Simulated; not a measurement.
# Equation of state of NbIr

```cif
data_structure
_symmetry_space_group_name_H-M 'P4/mmm'
_symmetry_Int_Tables_number 123
_cell_length_a 2.8782
_cell_length_b 2.8782
_cell_length_c 3.8742
_cell_angle_alpha 90.000
_cell_angle_beta 90.000
_cell_angle_gamma 90.000
_cell_volume 32.09
loop_
_atom_site_label
_atom_site_type_symbol
_atom_site_symmetry_multiplicity
_atom_site_Wyckoff_symbol
_atom_site_fract_x
_atom_site_fract_y
_atom_site_fract_z
_atom_site_occupancy
Nb1 Nb 1 d 0.50000 0.50000 0.50000 1
Ir1 Ir 1 a 0.00000 0.00000 0.00000 1
```

The runs use the primitive cell with vectors (2.878, 0.000, 0.000), (0.000, 2.878, 0.000), (0.000, 0.000, 3.874) Å, to which the k mesh refers.

The cell is the one relaxed in the Materials Project (mp-1359), not relaxed further here; entries there can be hypothetical.

No spin–orbit coupling, which matters for the heavy atoms here.

Levels of theory: DFT, PBEsol, all-electron LAPW, scalar-relativistic; DFT, PBEsol, PAW with the program's default frozen-core files, scalar-relativistic.

For LAPW: a Γ-centred 14×14×11 k mesh, Fermi–Dirac smearing of 0.05 eV, basis error target 0.25 meV/atom, no spin polarisation. PAW takes a cutoff of 420 eV at this cell (files made with PBE, cores remade for this functional). The runs share mesh, smearing and spin set-up. Plane-wave (PAW) pressures include the program's estimate of the Pulay term.

The cell above is scaled evenly, with fractional coordinates and shape held.

(1) Estimate the equilibrium volume and bulk modulus that LAPW (all electrons) gives for this fixed shape.

Answers

(1) V0 = 15.56 Å³/atom, B0 = 282 GPa, B0′ = 4.5, from a third-order Birch–Murnaghan fit to these pressures:
| V/V(cell) | V (Å³/atom) | P, LAPW (GPa) | P, PAW (GPa) |
| --- | --- | --- | --- |
| 0.9405 | 15.092 | 9.29 | 9.30 |
| 0.9800 | 15.726 | -2.84 | -2.84 |
| 1.0000 | 16.047 | -8.03 | -8.03 |
| 1.0200 | 16.368 | -12.67 | -12.67 |
| 1.0600 | 17.010 | -20.50 | -20.50 |

Timing: 10 timed runs behind this (inputs of 2 atoms) took 8.1 s to 2.6 min of wall time each (median 72 s), on one thread of Arm Neoverse V1. Launch command: `dft run input.yaml --threads 1 --pin off --max-ram 2048MiB --backend cpu --events-out ev --progress --plain --runs-dir out`. The hosts were shared, so the times are rough. The program was a development build.
